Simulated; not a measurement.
Ag: the effect of functional

Ag:

```
Ag
1.0
     2.94940    0.00000    0.00000
    -1.47470    2.55426    0.00000
     0.00000    0.00000    4.82172
Ag
2
Cartesian
  1.4747 0.8514 3.6163
  0.0000 1.7028 1.2054
```

This isn't the form of Ag at room conditions, which is fcc.

The cell isn't the ideal one: volume scaled by 1.02.

Alike in all runs:

* Program: an electronic-structure code
* Task: single point
* Potentials or basis: all-electron LAPW, scalar-relativistic
* Cutoff: 229 eV (chosen from the basis error)
* Basis error allowed: 0.001 eV/atom
* k mesh: 10 × 10 × 6
* Occupations: fermi-dirac, width 0.05 eV
* Spin: no spin polarisation

```csv
functional,pressure (GPa)
LDA,?
PBEsol,-7.6
r2SCAN,-4.0
```

Q: What does the run with functional LDA give?

A: Pressure -11.8 GPa.

Run times: 3 timed runs behind this (inputs of 2 atoms) needed 12 to 21 s of wall time each, on one thread of Intel Xeon at 2.7 GHz. The hosts were shared, so the times are rough. The program was a development build.
